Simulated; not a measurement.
# SnP3: a relaxation, part 3 of 3

Aim: relax the cell and atoms of SnP3.

DFT PBE, scalar-relativistic, plane waves, PAW. Earlier steps stand in the parts before.

### 4 Changed: dr2_threshold 1.0e-11

File input.yaml:

```yaml
crystal:
  lattice:
    - [3.7214991578, 2.1486085405, 3.6086547417]
    - [-3.7214991578, 2.1486085405, 3.6086547417]
    - [0.0, -4.2972170811, 3.6086547417]
  atoms:
    - { symbol: Sn, position: [0.2536582274, 0.2536582274, 0.2536582274] }
    - { symbol: Sn, position: [0.7463417726, 0.7463417726, 0.7463417726] }
    - { symbol: P, position: [0.7983261901, 0.2577636377, 0.7983261901] }
    - { symbol: P, position: [0.7983261901, 0.7983261901, 0.2577636377] }
    - { symbol: P, position: [0.2577636377, 0.7983261901, 0.7983261901] }
    - { symbol: P, position: [0.2016738099, 0.7422363623, 0.2016738099] }
    - { symbol: P, position: [0.7422363623, 0.2016738099, 0.2016738099] }
    - { symbol: P, position: [0.2016738099, 0.2016738099, 0.7422363623] }
basis:
  ecutwfc: 420
kpoints:
  mp_grid: { grid: [6, 6, 6] }
hamiltonian:
  xc: pbe
scf:
  occupations: { method: gaussian, width: 0.1 }
  convergence: { dr2_threshold: 1.0e-11 }
output:
  forces: true
  eigenvalues: true
  stress: true
```

Run with:

```
> dft run input.yaml --threads 4 --pin off --max-ram 9216MiB --backend cpu --events-out ev --progress --plain --runs-dir out
```

Log (excerpt; [...] marks lines left out):

```text
Warning: RAYON_NUM_THREADS=4 ignored (pool sized by the plan → 4); use --threads N
[...]
Pseudopotentials: kind: paw
Pseudopotential: Sn, paw, valence charge 14, recommended cutoff 420 eV (normal), Sn.paw
Pseudopotential: P, paw, valence charge 5, recommended cutoff 420 eV (normal), P.paw
Functional definition: PBE
[...]
Crystal: 8 atoms, lattice volume = 173.130 Å³
[...]
  atom   5  P      0.00011656     0.00006730     0.00018164
  atom   6  P      0.00011656    -0.00006730    -0.00018164
  atom   7  P     -0.00011656    -0.00006730    -0.00018164
  atom   8  P     -0.00000000     0.00013459    -0.00018164
[...]
--- Stress (GPa, compression-positive) ---
        0.006152       0.000000       0.000000
        0.000000       0.006152      -0.000000
        0.000000      -0.000000       0.028291
  P = ⅓ Tr σ = 0.0135 GPa (0.135 kbar)
--- Band table (eV; the first three rows and the last of 32) ---
[...]
```

It took 5.8 s on 4 threads of Arm Neoverse V1, shared host; peak memory 0.58 GiB.

```csv
run,ending,energy change,pressure (GPa),gap (eV),force (eV/Å),cycles,time
step 3,converged,0,0.0,0.00,0.00,-,30 s
variant,converged,0.0 meV/atom,0.0,0.00,0.00,12,5.8 s
```

The changed convergence setting doesn't alter the result here (within 0.5 meV/atom).

### 5 Outcome

This closing draws on all 3 parts. Changes of volume or cell count from the first structure of part 1.

```
                                                               quantity                                                                        value
                                            relaxed cell (conventional)  a = 7.443 Å, b = 7.443 Å, c = 10.826 Å, α = 90.00°, β = 90.00°, γ = 120.00°
                                                   space group (0.01 Å)                                                               R-3m (No. 166)
                                                                 volume                                                                21.64 Å³/atom
formation energy (elements from runs with the same settings, not shown)                                                                -0.04 eV/atom
                                                        gap on the mesh                                                                 none (metal)
                step 4, run with dr2_threshold 1.0e-11 (against step 3)                                                                 0.0 meV/atom
```

**Reading.** The relaxed volume is 4.8 % larger than at the start. PBE usually gives cells somewhat too large.
